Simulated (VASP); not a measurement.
# BaZrO₃, vacuum levels of a slab or layer: which settings are enough?

BaZrO₃, slab, 15 atoms in the cell. PBE; PAW potentials Ba_sv, Zr_sv, O (PBE set). VASP 6.6.1.

Wanted: face levels within 0.04 eV; energy within 2 meV/atom; forces within 0.02 eV/Å.

Crystal: BaZrO3, Pm-3m; k-point spacing in the plane (1/Å): 0.3; Face: (1 1 1); Atomic planes: 6.

Face levels: vacuum level at each face, counted from the Fermi level.

POSCAR:
```
BaZrO3
1.0
    5.9885318127      0.0000000000      0.0000000000
   -2.9942659064      5.1862206813      0.0000000000
    0.0000000000      0.0000000000     21.1120196875
Ba Zr O
3 3 9
Direct
    0.5000000000      0.2500000000      0.4131487213
    0.1666666667      0.5833333333      0.5289504263
    0.8333333334      0.9166666667      0.6447521312
    0.1666666667      0.5833333333      0.3552478688
    0.8333333334      0.9166666667      0.4710495737
    0.5000000000      0.2500000000      0.5868512787
    0.0000000000      0.2500000000      0.4131487213
    0.0000000000      0.7500000000      0.4131487213
    0.5000000000      0.7500000000      0.4131487213
    0.6666666667      0.5833333333      0.5289504263
    0.6666666667      0.0833333333      0.5289504263
    0.1666666667      0.0833333333      0.5289504263
    0.3333333334      0.9166666667      0.6447521312
    0.3333333334      0.4166666667      0.6447521312
    0.8333333334      0.4166666667      0.6447521312
```

The series start from vacuum (Å): 15; correction: LDIPOL, IDIPOL 3, DIPOL, AMIN 0.01; k spacing (1/Å): 0.3; Cutoff ENCUT (eV): 525; SCF threshold EDIFF (eV): 1e-6; LREAL: .FALSE.; ALGO: Normal. Each series keeps the choices made before it, and each single choice may use up half of a tolerance.

## Vacuum (Å)

| Vacuum (Å) | Face levels, largest deviation (eV) | Energy less reference (meV/atom) | Forces, largest deviation (eV/Å) | SCF iterations | Time (s) |
|---|---|---|---|---|---|
| 10 | 0.023 | 0.3 | 0.002 | 27 | 254 |
| 12 | 0.020 | 0.2 | 0.000 | 30 | 313 |
| 15 | 0.001 | 0.1 | 0.001 | 40 | 676 |
| 25 (reference) | 0.000 | 0.0 | 0.000 | 45 | 1134 |

Chosen: 15, the loosest value from which every tighter one stays within half of the tolerance.

## Correction

| Correction | Face levels, largest deviation (eV) | Energy less reference (meV/atom) | Forces, largest deviation (eV/Å) | SCF iterations | Time (s) |
|---|---|---|---|---|---|
| LDIPOL, IDIPOL 3, DIPOL, AMIN 0.01 | 0.000 | 0.0 | 0.000 | 40 | 676 |
| LDIPOL, default AMIN | 0.001 | 0.0 | 0.001 | 48 | 853 |
| LDIPOL, no DIPOL | no result | no result | no result | 150 | 3236 |

Chosen: LDIPOL, IDIPOL 3, DIPOL, AMIN 0.01; no other choice that stays within half of the tolerance saves 30 % of the time.

A joint check of all choices isn't shown.

## The input

INCAR:
```
SYSTEM = BaZrO3
PREC     = Accurate       ! precision mode
ENCUT    = 525            ! plane-wave cutoff, eV
EDIFF    = 1E-6           ! SCF threshold, eV
ISMEAR   = 0              ! smearing method
SIGMA    = 0.1            ! smearing width, eV
LREAL    = .FALSE.        ! projectors in reciprocal space
LASPH    = .TRUE.         ! aspherical terms in the spheres
ALGO     = Normal         ! electronic algorithm
NELM     = 150            ! most SCF steps
LWAVE    = .FALSE.        ! write WAVECAR
LCHARG   = .FALSE.        ! write CHGCAR
GGA      = PE             ! functional
KPAR     = 4            
LVHAR    = .TRUE.       
LVACPOTAV= .TRUE.       
LDIPOL   = .TRUE.       
IDIPOL   = 3            
DIPOL    = 0.5 0.5 0.5  
AMIN     = 0.01          
```

KPOINTS:
```
Automatic mesh
0
Gamma
  5 5 1
  0 0 0
```

Commands:
```
cat potpaw_PBE.64/Ba_sv/POTCAR potpaw_PBE.64/Zr_sv/POTCAR potpaw_PBE.64/O/POTCAR > POTCAR
mpirun -np 4 vasp_std > vasp.out
```

Limits: This is an ideal polar cut with unlike, charged faces; real surfaces reconstruct or end otherwise, and the potential drops across the slab, so its band edges belong to unlike faces.

The chosen input took VASP 6.6.1 676 s on 4 cores (Intel Xeon Platinum 8488C (Sapphire Rapids)), a shared host.
